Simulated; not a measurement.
**What is wrong with this input? (HfS$_{3}$)**

The input below was meant for crystalline HfS$_{3}$, with PBE, plane waves and PAW.

```yaml
crystal:
  lattice:
    - [5.1340115123, 0.0, 0.0]
    - [0.0, 3.59888445, 0.0]
    - [-1.205881944, 0.0, 9.0894540011]
  atoms:
    - { symbol: Hf, position: [0.28558485, 0.75, 0.65135954] }
    - { symbol: Hf, position: [0.71441515, 0.25, 0.34864046] }
    - { symbol: S, position: [0.87572904, 0.75, 0.17818478] }
    - { symbol: S, position: [0.12427096, 0.25, 0.82181522] }
    - { symbol: S, position: [0.23770236, 0.25, 0.44809899] }
    - { symbol: S, position: [0.76229764, 0.75, 0.55190101] }
    - { symbol: S, position: [0.52715722, 0.25, 0.82195145] }
    - { symbol: S, position: [0.47284278, 0.75, 0.17804855] }
basis:
  ecutwfc: 420
kpoints:
  mp_grid: { grid: [6, 8, 4] }
hamiltonian:
  xc: pbe
scf:
  occupations: { method: gaussian, width: 0.02 }
  max_iter: 3
output:
  forces: true
  stress: true
  eigenvalues: true
```

Command:

```bash
dft run input.yaml --threads 2 --pin off --max-ram 5120MiB --backend cpu --events-out ev --progress --plain --runs-dir out
```

The program printed (HF is the Harris–Foulkes energy, dr2 the density residual in eV):

```text
Pseudopotential: Hf, paw, valence charge 26, recommended cutoff 420 eV (normal)
Pseudopotential: S, paw, valence charge 6, recommended cutoff 420 eV (normal)
Crystal: 8 atoms, lattice volume = 167.943 Å³
Basis set: ecut = 420 eV, 3297 PW (Γ), exchange–correlation on 72×50×128 points (8 copies of the dense FFT grid, shifted against one another)
Bands: 53, of which v1, the nominal top of the filled ones, is band 44 counted from 1 (43 counted from 0)
Symmetry: 4 space group operations
Space group: P21/m (ITA 11), of the structure as read, at distance tolerance 5.5e-5 Å
k-points: 70 of 192
Initial density: superposition of atomic densities, corrected by the library's trained network
SCF iter   1: HF=-36864.561430 eV  Δρ=3.62e-3  dr2=3.57e-2
SCF iter   2: HF=-36864.558125 eV  Δρ=1.95e-3  dr2=7.15e-3
SCF iter   3: HF=-36864.559972 eV  Δρ=5.05e-4  dr2=7.66e-4
Error: did not converge after 3 iterations: dr2 = 7.66e-4 (threshold 1.00e-7), under the density mixer `msr1`, which `scf.mixing.algorithm: auto` chose by the deck's other keys (type `scf.mixing.algorithm: msr1` to keep it); raise `scf.max_iter`, which need not help a stalled SCF …
```

Question: Why did this happen?

Answer: The fault is too few SCF iterations allowed. The limit came before the density residual met its threshold. The cure is a higher or no limit.

Fix:

```diff
 scf:
-  max_iter: 3
```

Result of the mended run: a pressure of 2.15 GPa, a largest force of 0.461 eV/Å, a gap on the mesh of 1.11 eV.

The mended run took 24 s on 2 threads of Intel(R) Xeon(R) Processor @ 2.70GHz, on a shared host, peak memory 0.73 GiB.